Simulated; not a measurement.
# TiH2 (I4/mmm): equation of state

How stiff is TiH2 in PBE, and what volume does it want? The cell is scaled to several volumes.

Program: an electronic-structure code. These are calculated values, not measurements. Logs are shortened: lines on timing, memory, paths and dates and some standing lists are left out, and cuts for length are marked.

### Step 1. The crystal as given

The structure is tetragonal, space group I4/mmm (No. 139). Conventional cell: a = 3.193 Å, b = 3.193 Å, c = 4.267 Å, α = 90.00°, β = 90.00°, γ = 90.00°. Ti (site symmetry 4/mmm) has 8 H at 1.92 Å as nearest neighbours. Around H (site symmetry -4m2) lie 4 Ti at 1.92 Å and 2 H at 2.13 Å.

### Step 2. Single point, PBE, 6.82 Å³/atom (volume scaled by 0.94)

Input file input.yaml:

```yaml
crystal:
  lattice:
    - [-1.5639092226, 1.5639092226, 2.0899469629]
    - [1.5639092226, -1.5639092226, 2.0899469629]
    - [1.5639092226, 1.5639092226, -2.0899469629]
  atoms:
    - { symbol: Ti, position: [0.0, 0.0, 0.0] }
    - { symbol: H, position: [0.25, 0.75, 0.5] }
    - { symbol: H, position: [0.75, 0.25, 0.5] }
hamiltonian:
  xc: pbe
  pseudopotentials: { kind: paw }
kpoints:
  mp_grid: { grid: [12, 12, 12] }
scf:
  occupations: { method: fermi_dirac, width: 0.05 }
output:
  forces: true
  stress: true
  eigenvalues: true
```

Potentials or basis: built-in PAW.

On the command line:

```bash
> dft run input.yaml --threads 2 --pin off --max-ram 5120MiB --backend cpu --events-out ev --progress --plain --runs-dir out
```

The log of the run:

```text
Warning: RAYON_NUM_THREADS=2 ignored (pool sized by the plan → 2); use --threads N
Engine: dft, aarch64-unknown-linux-gnu
Pseudopotentials: kind: paw
Pseudopotential: Ti, paw, valence charge 12, recommended cutoff 420 eV (normal), Ti.paw
Pseudopotential: H, paw, valence charge 1, recommended cutoff 420 eV (normal), H.paw
Functional definition: PBE
  parameter kappa = 0.804
  parameter beta = 0.06672455060314922
  exchange = pbe_x(kappa = kappa, mu = beta*pi^2/3)
  correlation = pbe_c(beta = beta)
Crystal: 3 atoms, lattice volume = 20.446 Å³
Basis set: ecut = 420 eV, 395 PW (Γ), exchange–correlation on 48×48×48 points (8 copies of the dense FFT grid, shifted against one another)
Bands: 11, of which v1, the nominal top of the filled ones, is band 7 counted from 1 (6 counted from 0)
Symmetry: 16 space group operations
Space group: I4/mmm (ITA 139), of the structure as read, at distance tolerance 2.7e-5 Å
k-points: 163 of 1728
Non-local potential: Ti, projectors of the file, l = 0: 3, l = 1: 2, l = 2: 3, l = 3: 1
Non-local potential: H, projectors of the file, l = 0: 2, l = 1: 1
PAW form: soft (Blöchl's): semilocal exchange-correlation on the pseudo side does not see the compensation charge
PAW one-centre angular grid: Ti, 590 points (default); XC on 64 Gauss nodes
PAW one-centre angular grid: H, 110 points (default); XC on 64 Gauss nodes
Initial density: superposition of atomic densities (neutral atoms: chi_scale 0, normalization atom), corrected by the library's trained network
Initial wavefunctions: pseudopotential atomic-orbital guess
Functional: x = pbe(κ = 0.804, μ = 0.2195149727645171), c = pbe(β = 0.06672455060314922)
SCF iter   1: F=—  HF=-2532.869406 eV  |F-HF|=—  |Δ(HF+E_count)|=         —  Δρ=5.77e-3  dr2=2.91e-3  ethr=1.77e-3  ⟨swp⟩=4.3  Hψ=8997  notcnv=0
preconditioner: auto → none  [metal: Δε(μ)=0.034 eV  Ē_g=7.284 eV  σ=0.050 eV  W_gap=0.17  n_scr=8 (ndim 8)  ℏωp=20.1 eV  f_vac=0.000  D(μ)=1.17/eV (n_scr^D=14)  sad-step TF]
SCF iter   2: F=—  HF=-2532.869346 eV  |F-HF|=—  |Δ(HF+E_count)|=   5.96e-5  Δρ=3.38e-3  dr2=1.06e-3  ethr=2.08e-5  ⟨swp⟩=1.0  Hψ=3097  notcnv=0
SCF iter   3: F=—  HF=-2532.869484 eV  |F-HF|=—  |Δ(HF+E_count)|=   1.37e-4  Δρ=5.20e-4  dr2=5.06e-5  ethr=7.60e-6  ⟨swp⟩=2.6  Hψ=2240  notcnv=0
SCF iter   4: F=—  HF=-2532.869474 eV  |F-HF|=—  |Δ(HF+E_count)|=   1.03e-5  Δρ=2.95e-4  dr2=1.57e-5  ethr=3.61e-7  ⟨swp⟩=2.1  Hψ=2894  notcnv=0
SCF iter   5: F=—  HF=-2532.869470 eV  |F-HF|=—  |Δ(HF+E_count)|=   3.54e-6  Δρ=1.19e-4  dr2=2.43e-6  ethr=1.12e-7  ⟨swp⟩=2.0  Hψ=1986  notcnv=0
SCF iter   6: F=—  HF=-2532.869469 eV  |F-HF|=—  |Δ(HF+E_count)|=   6.40e-7  Δρ=2.72e-5  dr2=1.21e-7  ethr=1.74e-8  ⟨swp⟩=2.9  Hψ=2836  notcnv=0
SCF iter   7: F=-2532.869469 eV  HF=-2532.869469 eV  |F-HF|=1.19e-9  |Δ(HF+E_count)|=   3.21e-8  Δρ=2.93e-6  dr2=1.47e-9  ethr=7.14e-10  ⟨swp⟩=4.9  Hψ=7270  notcnv=0
SCF 1 converged in 7 iterations: F = -2532.869469 eV  dr2 = 1.47e-9
SCF converged after 7 iterations
Free energy (F): -2532.869469 eV
Harris-Foulkes:  -2532.869469 eV  (|F-HF|=1.19e-9)
Internal energy: -2532.859282 eV  (E = F + TS)
E sigma→0 (E₀):  -2532.864376 eV
Entropy (-TS):   -0.010188 eV (-3.396 meV/atom)
Fermi energy:    12.825858 eV
--- Per-component energies (eV) ---
  E_band       = -162.341030
  E_kinetic    = 304.792944
  E_local      = -850.187904  (includes V_loc(G=0)·N_el)
  E_nonlocal   = 10.433058
  E_hartree    = 346.840080
  E_xc         = -118.001325
  E_vxc        = -148.714570  (∫ρ·V_xc dr)
  E_paw        = -1048.803547  (= ΣΔE_a)
  E_vpaw       = -172.343711  (= ΣTr[D̂ρ^β])
  E_aug_tail   = -0.002350  (compensation charges beyond the density's cutoff)
  E_ewald      = -1177.930238
  E_smearing   = -0.010188  (= −TS)
  E_closure    = -0.000000  (closes the sum)
  Σ components = -2532.869469   (vs F -2532.869469, Δ=0.00e0)
--- Forces (eV/Å), atoms counted from 1 ---
  atom   1  Ti    -0.00000000     0.00000000     0.00000000
  atom   2  H      0.00000000     0.00000000     0.00000000
  atom   3  H      0.00000000     0.00000000     0.00000000
  max |Σ_I F_I| component: 1.08e-19 eV/Å
--- Stress (GPa, compression-positive) ---
        8.913521       0.000000       0.000000
        0.000000       8.913521       0.000000
        0.000000       0.000000       7.860150
  P = ⅓ Tr σ = 8.5624 GPa (85.624 kbar)
--- Band table (eV; the first three rows and the last of 163) ---
  k-point 0: bands = ["-44.3112", "-20.3670", "-20.3670", "-20.3428", "1.9837", "12.4550", "12.4550", "12.7571", "13.4161", "14.2012", "14.6453"]
  k-point 1: bands = ["-44.3049", "-20.4012", "-20.3753", "-20.3544", "2.2179", "11.1054", "12.5895", "12.8588", "14.0474", "14.6340", "14.9245"]
  k-point 2: bands = ["-44.2877", "-20.4927", "-20.3979", "-20.3857", "2.8955", "9.6119", "12.9865", "13.1635", "13.4523", "14.7391", "16.8453"]
  k-point 162: bands = ["-44.2031", "-20.8139", "-20.5541", "-20.5541", "6.2593", "8.1073", "9.6697", "15.3869", "15.4541", "15.4541", "20.3104"]
```

It took 1.6 s on 2 threads of Arm Neoverse V2, shared host; peak memory 0.32 GiB.

Results:

- Free energy: -2532.8695 eV
- Pressure: 8.6 GPa
- Band gap on the k mesh: none (metal or under the smearing width)

### Step 3. Single point, PBE, 6.96 Å³/atom (volume scaled by 0.96)

input.yaml: that of step 2 with these lines changed.

```diff
@@ -2,5 +2,5 @@
   lattice:
-    - [-1.5639092226, 1.5639092226, 2.0899469629]
-    - [1.5639092226, -1.5639092226, 2.0899469629]
-    - [1.5639092226, 1.5639092226, -2.0899469629]
+    - [-1.5749230307, 1.5749230307, 2.1046653842]
+    - [1.5749230307, -1.5749230307, 2.1046653842]
+    - [1.5749230307, 1.5749230307, -2.1046653842]
   atoms:
```

Potentials or basis: built-in PAW.

On the command line:

```bash
> dft run input.yaml --threads 2 --pin off --max-ram 5120MiB --backend cpu --events-out ev --progress --plain --runs-dir out
```

It took 1.1 s on 2 threads of Arm Neoverse V2, shared host; peak memory 0.32 GiB.

Results (log left out):

| Property | Result |
| --- | --- |
| Free energy | -2532.8879 eV |
| Pressure | 5.0 GPa |
| Band gap on the k mesh | none (metal or under the smearing width) |

### Step 4. Single point, PBE, 7.11 Å³/atom (volume scaled by 0.98)

input.yaml: that of step 3 with these lines changed.

```diff
@@ -2,5 +2,5 @@
   lattice:
-    - [-1.5749230307, 1.5749230307, 2.1046653842]
-    - [1.5749230307, -1.5749230307, 2.1046653842]
-    - [1.5749230307, 1.5749230307, -2.1046653842]
+    - [-1.585784912, 1.585784912, 2.1191807766]
+    - [1.585784912, -1.585784912, 2.1191807766]
+    - [1.585784912, 1.585784912, -2.1191807766]
   atoms:
@@ -20 +20,5 @@
   eigenvalues: true
+  write_density: true
+  write_potential: true
+  elf: true
+  volumetric_format: npy
```

On the command line:

```bash
> dft run input.yaml --threads 2 --pin off --max-ram 5120MiB --backend cpu --events-out ev --progress --plain --runs-dir out
```

Wall time 1.6 s (2 threads of Arm Neoverse V2, shared host); peak memory 0.32 GiB.

It converged, with:

```
Free energy            : -2532.8972 eV
Pressure               : 1.9 GPa
Band gap on the k mesh : none (metal or under the smearing width)
```

### Step 5. Single point, PBE, 7.25 Å³/atom

Input file input.yaml:

```yaml
crystal:
  lattice:
    - [-1.5965, 1.5965, 2.1335]
    - [1.5965, -1.5965, 2.1335]
    - [1.5965, 1.5965, -2.1335]
  atoms:
    - { symbol: Ti, position: [0.0, 0.0, 0.0] }
    - { symbol: H, position: [0.25, 0.75, 0.5] }
    - { symbol: H, position: [0.75, 0.25, 0.5] }
hamiltonian:
  xc: pbe
  pseudopotentials: { kind: paw }
kpoints:
  mp_grid: { grid: [12, 12, 12] }
scf:
  occupations: { method: fermi_dirac, width: 0.05 }
output:
  forces: true
  stress: true
  eigenvalues: true
```

On the command line:

```bash
> dft run input.yaml --threads 2 --pin off --max-ram 5120MiB --backend cpu --events-out ev --progress --plain --runs-dir out
```

Run time: 1.2 s. Hardware: 2 threads of Arm Neoverse V2, shared host; peak memory 0.32 GiB.

It converged, with:

```yaml
Free_energy: -2532.8983 eV
Pressure: -1.0 GPa
Band_gap_on_the_k_mesh: none (metal or under the smearing width)
```

### Step 6. Single point, PBE, 7.40 Å³/atom (volume scaled by 1.02)

input.yaml: that of step 5 with these lines changed.

```diff
@@ -2,5 +2,5 @@
   lattice:
-    - [-1.5965, 1.5965, 2.1335]
-    - [1.5965, -1.5965, 2.1335]
-    - [1.5965, 1.5965, -2.1335]
+    - [-1.6070731558, 1.6070731558, 2.1476295508]
+    - [1.6070731558, -1.6070731558, 2.1476295508]
+    - [1.6070731558, 1.6070731558, -2.1476295508]
   atoms:
```

Potentials or basis: built-in PAW.

On the command line:

```bash
> dft run input.yaml --threads 2 --pin off --max-ram 5120MiB --backend cpu --events-out ev --progress --plain --runs-dir out
```

It took 1.2 s on 2 threads of Arm Neoverse V2, shared host; peak memory 0.32 GiB.

It converged, with:

```
Free energy            : -2532.8919 eV
Pressure               : -3.6 GPa
Band gap on the k mesh : none (metal or under the smearing width)
```

### Step 7. Single point, PBE, 7.54 Å³/atom (volume scaled by 1.04)

input.yaml: that of step 6 with these lines changed.

```diff
@@ -2,5 +2,5 @@
   lattice:
-    - [-1.6070731558, 1.6070731558, 2.1476295508]
-    - [1.6070731558, -1.6070731558, 2.1476295508]
-    - [1.6070731558, 1.6070731558, -2.1476295508]
+    - [-1.6175089882, 1.6175089882, 2.1615755881]
+    - [1.6175089882, -1.6175089882, 2.1615755881]
+    - [1.6175089882, 1.6175089882, -2.1615755881]
   atoms:
```

On the command line:

```bash
> dft run input.yaml --threads 2 --pin off --max-ram 5120MiB --backend cpu --events-out ev --progress --plain --runs-dir out
```

Run time: 1.3 s. Hardware: 2 threads of Arm Neoverse V2, shared host; peak memory 0.32 GiB.

It converged, with:

* Free energy: -2532.8788 eV
* Pressure: -6.0 GPa
* Band gap on the k mesh: none (metal or under the smearing width)

### Step 8. Single point, PBE, 7.69 Å³/atom (volume scaled by 1.06)

input.yaml: that of step 7 with these lines changed.

```diff
@@ -2,5 +2,5 @@
   lattice:
-    - [-1.6175089882, 1.6175089882, 2.1615755881]
-    - [1.6175089882, -1.6175089882, 2.1615755881]
-    - [1.6175089882, 1.6175089882, -2.1615755881]
+    - [-1.627811871, 1.627811871, 2.1753439566]
+    - [1.627811871, -1.627811871, 2.1753439566]
+    - [1.627811871, 1.627811871, -2.1753439566]
   atoms:
```

Potentials or basis: built-in PAW.

On the command line:

```bash
> dft run input.yaml --threads 2 --pin off --max-ram 5120MiB --backend cpu --events-out ev --progress --plain --runs-dir out
```

The log of the run:

```text
Warning: RAYON_NUM_THREADS=2 ignored (pool sized by the plan → 2); use --threads N
[... 9 set-up lines as earlier in the session ...]
Crystal: 3 atoms, lattice volume = 23.057 Å³
Basis set: ecut = 420 eV, 459 PW (Γ), exchange–correlation on 48×48×48 points (8 copies of the dense FFT grid, shifted against one another)
Bands: 11, of which v1, the nominal top of the filled ones, is band 7 counted from 1 (6 counted from 0)
[... 1 set-up line as earlier in the session ...]
Space group: I4/mmm (ITA 139), of the structure as read, at distance tolerance 2.8e-5 Å
k-points: 163 of 1728
[... 8 set-up lines as earlier in the session ...]
SCF iter   1: F=—  HF=-2532.859428 eV  |F-HF|=—  |Δ(HF+E_count)|=         —  Δρ=4.91e-3  dr2=2.19e-3  ethr=1.77e-3  ⟨swp⟩=4.2  Hψ=8975  notcnv=0
preconditioner: auto → none  [metal: Δε(μ)=0.034 eV  Ē_g=6.585 eV  σ=0.050 eV  W_gap=0.17  n_scr=8 (ndim 8)  ℏωp=18.9 eV  f_vac=0.000  D(μ)=1.42/eV (n_scr^D=14)  sad-step TF]
SCF iter   2: F=—  HF=-2532.859474 eV  |F-HF|=—  |Δ(HF+E_count)|=   4.67e-5  Δρ=2.89e-3  dr2=8.16e-4  ethr=1.56e-5  ⟨swp⟩=1.0  Hψ=3097  notcnv=0
SCF iter   3: F=—  HF=-2532.859652 eV  |F-HF|=—  |Δ(HF+E_count)|=   1.78e-4  Δρ=3.40e-4  dr2=2.45e-5  ethr=5.83e-6  ⟨swp⟩=2.6  Hψ=2237  notcnv=0
SCF iter   4: F=—  HF=-2532.859643 eV  |F-HF|=—  |Δ(HF+E_count)|=   9.22e-6  Δρ=2.91e-4  dr2=1.89e-5  ethr=1.75e-7  ⟨swp⟩=2.0  Hψ=2997  notcnv=0
iter 5 did not close the SCF: its close was put off for the readings that it lacked (scf_convergence_deferred on its scf_iter line)
SCF iter   5: F=-2532.859637 eV  HF=-2532.859637 eV  |F-HF|=3.33e-8  |Δ(HF+E_count)|=   5.54e-6  Δρ=2.23e-5  dr2=4.16e-8  ethr=1.35e-7  ⟨swp⟩=3.0  Hψ=3044  notcnv=0
SCF iter   6: F=-2532.859637 eV  HF=-2532.859637 eV  |F-HF|=6.52e-10  |Δ(HF+E_count)|=   3.80e-8  Δρ=3.94e-6  dr2=1.45e-9  ethr=2.97e-10  ⟨swp⟩=2.0  Hψ=6118  notcnv=0
SCF 1 converged in 6 iterations: F = -2532.859637 eV  dr2 = 1.45e-9
SCF converged after 6 iterations
Free energy (F): -2532.859637 eV
Harris-Foulkes:  -2532.859637 eV  (|F-HF|=6.52e-10)
Internal energy: -2532.847459 eV  (E = F + TS)
E sigma→0 (E₀):  -2532.853548 eV
Entropy (-TS):   -0.012178 eV (-4.059 meV/atom)
Fermi energy:    11.128575 eV
--- Per-component energies (eV) ---
  E_band       = -185.966122
  E_kinetic    = 300.067804
  E_local      = -915.579864  (includes V_loc(G=0)·N_el)
  E_nonlocal   = 10.465026
  E_hartree    = 368.667442
  E_xc         = -116.384346
  E_vxc        = -146.528829  (∫ρ·V_xc dr)
  E_paw        = -1048.392848  (= ΣΔE_a)
  E_vpaw       = -171.722480  (= ΣTr[D̂ρ^β])
  E_aug_tail   = -0.002179  (compensation charges beyond the density's cutoff)
  E_ewald      = -1131.688493
  E_smearing   = -0.012178  (= −TS)
  E_closure    = 0.000000  (closes the sum)
  Σ components = -2532.859637   (vs F -2532.859637, Δ=0.00e0)
--- Forces (eV/Å), atoms counted from 1 ---
  atom   1  Ti    -0.00000000     0.00000000    -0.00000000
  atom   2  H     -0.00000000     0.00000000     0.00000000
  atom   3  H      0.00000000     0.00000000     0.00000000
  max |Σ_I F_I| component: 3.25e-19 eV/Å
--- Stress (GPa, compression-positive) ---
       -8.243088       0.000000       0.000000
        0.000000      -8.243088       0.000000
        0.000000       0.000000      -7.861267
  P = ⅓ Tr σ = -8.1158 GPa (-81.158 kbar)
--- Band table (eV; the first three rows and the last of 163) ---
  k-point 0: bands = ["-46.2101", "-22.3227", "-22.3227", "-22.3064", "0.9037", "10.8015", "10.8015", "11.0701", "11.5594", "12.2872", "12.6640"]
  k-point 1: bands = ["-46.2064", "-22.3445", "-22.3281", "-22.3141", "1.1116", "9.5493", "10.9155", "11.1564", "12.1627", "12.6556", "12.9390"]
  k-point 2: bands = ["-46.1964", "-22.4030", "-22.3429", "-22.3349", "1.7162", "8.1947", "11.2523", "11.4153", "11.6738", "12.7435", "14.6325"]
  k-point 162: bands = ["-46.1469", "-22.6132", "-22.4470", "-22.4470", "5.1469", "6.4253", "8.3978", "13.2831", "13.3378", "13.3378", "17.8856"]
```

It took 1.7 s on 2 threads of Arm Neoverse V2, shared host; peak memory 0.32 GiB.

What came out:

- Free energy: -2532.8596 eV
- Pressure: -8.1 GPa
- Band gap on the k mesh: none (metal or under the smearing width)

### Step 9. Equation of state, PBE

Potentials or basis: built-in PAW.

This step only gathers the single runs of the series.

What came out:

```yaml
Equilibrium_volume: 7.20 Å³/atom
Bulk_modulus_at_fixed_shape_and_positions: 141 GPa
Pressure_derivative_of_the_bulk_modulus: 4.0
```

Energy against volume, from the lowest point:
| volume (Å³/atom) | energy (meV/atom) |
| --- | --- |
| 6.815 | 9.60 |
| 6.961 | 3.46 |
| 7.106 | 0.37 |
| 7.251 | 0.00 |
| 7.396 | 2.12 |
| 7.541 | 6.48 |
| 7.686 | 12.88 |

Caveat: the cell was scaled at fixed shape and fractional positions, which overstates the stiffness of a crystal with free parameters, most of all of layers and chains.
